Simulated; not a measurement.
AgI as a strained film

Method: DFT PBE, scalar-relativistic, plane waves, PAW. (420 eV cutoff, 6×6×4 k-mesh, Gaussian smearing of 0.02 eV, no spin polarisation)

Starting point, cell and atoms relaxed:

```
CELL_PARAMETERS angstrom
4.68489 0.00000 0.00000
0.00000 4.68489 0.00000
0.00000 0.00000 6.63386
ATOMIC_POSITIONS crystal
Ag 0.50000 0.00000 0.25000
Ag 0.00000 0.50000 0.75000
I 0.00000 0.00000 0.00000
I 0.50000 0.50000 0.50000
```

The a-b plane is strained alike in both directions, as on a substrate, while c and the atoms relax within the symmetry that the strain leaves. Stress is positive in compression; energies are free energies at the smearing used, per atom.

| strain (%) | c (Å) | σ in plane (GPa) | ΔE (meV/atom) |
| --- | --- | --- | --- |
| -6.0 | 7.2305 | 1.19 | 15.78 |
| -4.0 | 7.0349 | 0.76 | 6.85 |
| -2.0 | 6.8360 | 0.37 | 1.70 |
| +0.0 | 6.6339 | 0.00 | 0.00 |
| +2.0 | 6.4209 | -0.32 | 1.44 |
| +4.0 | 6.2005 | -0.61 | 5.77 |
| +6.0 | 5.9907 | -0.95 | 12.71 |

Q: Get the biaxial modulus twice, from the stresses and from the energies of the innermost pair.

A: From stress: M = −Δσ/Δε = (0.37 − (-0.32)) / 0.040 = 17 GPa. Two in-plane directions each store σε/2, so the energy density is Mε²: M = (mean ΔE)/(V ε²) = 1.57 meV / (36.400 Å³ × 0.020²) × 0.16022 GPa Å³/meV = 17 GPa. The two agree.

Q: How well does Mε², with M from the stresses, predict the outermost points?

A: 14.0 meV predicted against 15.8 computed at -6.0 %; 14.0 meV predicted against 12.7 computed at +6.0 %. Compression costs more than stretching, the usual sign of bonds that stiffen as they shorten.

Q: How does c respond, and up to what thickness can a film with 1 % or 2 % misfit stay coherent on a thick substrate?

A: c answers with ε_c = −1.57 ε. In an isotropic solid that ratio is 2ν/(1 − ν), so ν = r/(2 + r) = 0.44. A film of thickness h stores Mε²h per area, 1.7 mJ/m² per nm at 1 %. The Matthews–Blakeslee balance for pure edge misfit dislocations, h = b/(8πf(1 + ν)) × (ln(h/b) + 1), with b taken as the in-plane vector a = 4.68 Å, solved by iteration, gives 4.1 nm at f = 1 % and 1.3 nm at 2 %. This is an isotropic estimate in which the moduli cancel; the real Burgers vector, glide system, anisotropy and slow kinetics can shift it by a factor of a few, mostly upward.

Timing: 14 of the runs behind this (inputs of 4 atoms) took 8.8 to 53 s of wall time each (median 30 s), on one thread (processor not recorded). Of these: PBE single point, 8.8 s; PBE cell relaxation (6 runs), 36 to 53 s each. Each time covers all that its run computed. The program was a development build.
